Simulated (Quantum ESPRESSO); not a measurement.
# HgS (F-43m) in Quantum ESPRESSO: equation of state, part 2 of 2

Quantum ESPRESSO 7.5.

## Step 3: Single point, PBE, 24.05 Å³/atom

Contents of pw.in:

```
&CONTROL
  calculation = 'scf'
  prefix = 'pwscf'
  outdir = './tmp'
  pseudo_dir = './pseudo'
  tstress = .true.
  disk_io = 'nowf'
/
&SYSTEM
  ibrav = 0
  nat = 2
  ntyp = 2
  ecutwfc = 60
  ecutrho = 440
  nbnd = 20
  occupations = 'smearing'
  smearing = 'fd'
  degauss = 0.00367493
/
&ELECTRONS
  conv_thr = 4d-10
  electron_maxstep = 120
  mixing_beta = 0.5
/
ATOMIC_SPECIES
Hg   200.5920 Hg_ONCV_PBE-1.0.oncvpsp.upf
S     32.0600 s_pbe_v1.4.uspp.F.UPF
CELL_PARAMETERS angstrom
   0.0000000000    2.8863066391    2.8863066391
   2.8863066391    0.0000000000    2.8863066391
   2.8863066391    2.8863066391    0.0000000000
ATOMIC_POSITIONS crystal
Hg     0.0000000000    0.0000000000    0.0000000000
S      0.7500000000    0.7500000000    0.7500000000
K_POINTS automatic
8 8 8 0 0 0
```

Potentials or basis: SSSP 1.3 efficiency PBE.

Launch:

```console
OMP_NUM_THREADS=1 mpirun -n 2 pw.x -nk 2 -in pw.in > pw.out
```

The run converged. Its results:

```
Free energy            : -4547.7334 eV
Pressure               : 7.2 GPa
Band gap on the k mesh : none (metal or under the smearing width)
```

## Step 4: Single point, PBE, 24.55 Å³/atom

Edit pw.in of step 3 so:

```diff
@@ -28,5 +28,5 @@
 CELL_PARAMETERS angstrom
-   0.0000000000    2.8863066391    2.8863066391
-   2.8863066391    0.0000000000    2.8863066391
-   2.8863066391    2.8863066391    0.0000000000
+   0.0000000000    2.9062128311    2.9062128311
+   2.9062128311    0.0000000000    2.9062128311
+   2.9062128311    2.9062128311    0.0000000000
 ATOMIC_POSITIONS crystal
```

Launch:

```console
OMP_NUM_THREADS=1 mpirun -n 2 pw.x -nk 2 -in pw.in > pw.out
```

Results (log left out):

```
Free energy            : -4547.7733 eV
Pressure               : 5.5 GPa
Band gap on the k mesh : none (metal or under the smearing width)
```

## Step 5: Single point, PBE, 25.05 Å³/atom

Edit pw.in of step 4 so:

```diff
@@ -28,5 +28,5 @@
 CELL_PARAMETERS angstrom
-   0.0000000000    2.9062128311    2.9062128311
-   2.9062128311    0.0000000000    2.9062128311
-   2.9062128311    2.9062128311    0.0000000000
+   0.0000000000    2.9258500000    2.9258500000
+   2.9258500000    0.0000000000    2.9258500000
+   2.9258500000    2.9258500000    0.0000000000
 ATOMIC_POSITIONS crystal
```

Launch:

```console
OMP_NUM_THREADS=1 mpirun -n 2 pw.x -nk 2 -in pw.in > pw.out
```

Results (log left out):

```yaml
Free_energy: -4547.8033 eV
Pressure: 4.0 GPa
Band_gap_on_the_k_mesh: none (metal or under the smearing width)
```

## Step 6: Single point, PBE, 25.55 Å³/atom

Edit pw.in of step 5 so:

```diff
@@ -28,5 +28,5 @@
 CELL_PARAMETERS angstrom
-   0.0000000000    2.9258500000    2.9258500000
-   2.9258500000    0.0000000000    2.9258500000
-   2.9258500000    2.9258500000    0.0000000000
+   0.0000000000    2.9452270548    2.9452270548
+   2.9452270548    0.0000000000    2.9452270548
+   2.9452270548    2.9452270548    0.0000000000
 ATOMIC_POSITIONS crystal
```

Potentials or basis: SSSP 1.3 efficiency PBE.

Launch:

```console
OMP_NUM_THREADS=1 mpirun -n 2 pw.x -nk 2 -in pw.in > pw.out
```

Results (log left out):

```
Free energy            : -4547.8246 eV
Pressure               : 2.7 GPa
Band gap on the k mesh : none (metal or under the smearing width)
```

## Step 7: Single point, PBE, 26.05 Å³/atom

Edit pw.in of step 6 so:

```diff
@@ -28,5 +28,5 @@
 CELL_PARAMETERS angstrom
-   0.0000000000    2.9452270548    2.9452270548
-   2.9452270548    0.0000000000    2.9452270548
-   2.9452270548    2.9452270548    0.0000000000
+   0.0000000000    2.9643524417    2.9643524417
+   2.9643524417    0.0000000000    2.9643524417
+   2.9643524417    2.9643524417    0.0000000000
 ATOMIC_POSITIONS crystal
```

Launch:

```console
OMP_NUM_THREADS=1 mpirun -n 2 pw.x -nk 2 -in pw.in > pw.out
```

Results (log left out):

| Item | Value |
| --- | --- |
| Free energy | -4547.8381 eV |
| Pressure | 1.5 GPa |
| Band gap on the k mesh | none (metal or under the smearing width) |

## Step 8: Single point, PBE, 26.55 Å³/atom

Edit pw.in of step 7 so:

```diff
@@ -28,5 +28,5 @@
 CELL_PARAMETERS angstrom
-   0.0000000000    2.9643524417    2.9643524417
-   2.9643524417    0.0000000000    2.9643524417
-   2.9643524417    2.9643524417    0.0000000000
+   0.0000000000    2.9832341765    2.9832341765
+   2.9832341765    0.0000000000    2.9832341765
+   2.9832341765    2.9832341765    0.0000000000
 ATOMIC_POSITIONS crystal
```

Potentials or basis: SSSP 1.3 efficiency PBE.

Launch:

```console
OMP_NUM_THREADS=1 mpirun -n 2 pw.x -nk 2 -in pw.in > pw.out
```

pw.out:

```text
This program is part of the open-source Quantum ESPRESSO suite
     for quantum simulation of materials; please cite
         "P. Giannozzi et al., J. Phys.:Condens. Matter 21 395502 (2009);
         "P. Giannozzi et al., J. Phys.:Condens. Matter 29 465901 (2017);
         "P. Giannozzi et al., J. Chem. Phys. 152 154105 (2020);
     in publications or presentations arising from this work. More details at

     Message from routine setup:
     using ibrav=0 with symmetry is DISCOURAGED, use correct ibrav instead

     K-points division:     npool     =       2
     Subspace diagonalization in iterative solution of the eigenvalue problem:
     a serial algorithm will be used

     G-vector sticks info
     --------------------
     sticks:   dense  smooth     PW     G-vecs:    dense   smooth      PW
     Sum        1921    1045    313                55849    22419    3695

     Using Slab Decomposition

     bravais-lattice index     =            0
     lattice parameter (alat)  =       7.9726  a.u.
     unit-cell volume          =     358.3345 (a.u.)^3
[... 343 lines left out ...]
    15.8743  16.9607  18.8004  20.6327

          k =-0.7071 0.1768-0.0000 (  2826 PWs)   bands (ev):

  -106.8269 -55.1602 -55.1600 -55.1599  -4.8101   0.9008   1.1477   1.2503
     1.5494   1.9884   2.6876   5.1021   5.2980  10.7859  11.6077  15.5865
    15.7529  17.5332  19.4655  20.0641

          k =-0.7071 0.3536 0.0000 (  2780 PWs)   bands (ev):

  -106.8269 -55.1601 -55.1601 -55.1599  -4.8107   0.9797   1.0936   1.3757
     1.4093   2.1254   2.5670   4.8968   5.2851  11.0454  12.7567  14.1106
    15.3417  17.6937  19.8738  19.9244

     the Fermi energy is     7.4659 ev

!    total energy              =    -334.26041179 Ry
     estimated scf accuracy    <          2.5E-10 Ry
     smearing contrib. (-TS)   =      -0.00004885 Ry
     internal energy E=F+TS    =    -334.26036294 Ry

     The total energy is F=E-TS. E is the sum of the following terms:
     one-electron contribution =    -212.37805022 Ry
     hartree contribution      =     108.37457339 Ry
     xc contribution           =     -35.89181086 Ry
     ewald contribution        =    -194.36507525 Ry

     convergence has been achieved in  10 iterations

     Computing stress (Cartesian axis) and pressure

          total   stress  (Ry/bohr**3)                   (kbar)     P=        4.71
   0.00003202   0.00000000   0.00000000            4.71        0.00        0.00
   0.00000000   0.00003202   0.00000000            0.00        4.71        0.00
   0.00000000   0.00000000   0.00003202            0.00        0.00        4.71

=------------------------------------------------------------------------------=
   JOB DONE.
=------------------------------------------------------------------------------=
```

What came out:

```yaml
Free_energy: -4547.8446 eV
Pressure: 0.5 GPa
Band_gap_on_the_k_mesh: none (metal or under the smearing width)
```

## Step 9: Equation of state, PBE

Potentials or basis: SSSP 1.3 efficiency PBE.

This step only gathers the single runs of the series.

What came out:

| Property | Result |
| --- | --- |
| Equilibrium volume | 26.81 Å³/atom (rough: see the caveat) |
| Bulk modulus | 51 GPa (rough) |

Energy against volume, from the lowest point:
| volume (Å³/atom) | energy (meV/atom) |
| --- | --- |
| 23.544 | 80.96 |
| 24.045 | 55.58 |
| 24.546 | 35.66 |
| 25.047 | 20.63 |
| 25.548 | 9.97 |
| 26.049 | 3.23 |
| 26.550 | 0.00 |

Caveat: the minimum lies near or beyond the end of the volumes run. The run has no spin-orbit coupling, so splittings on Hg are missing.
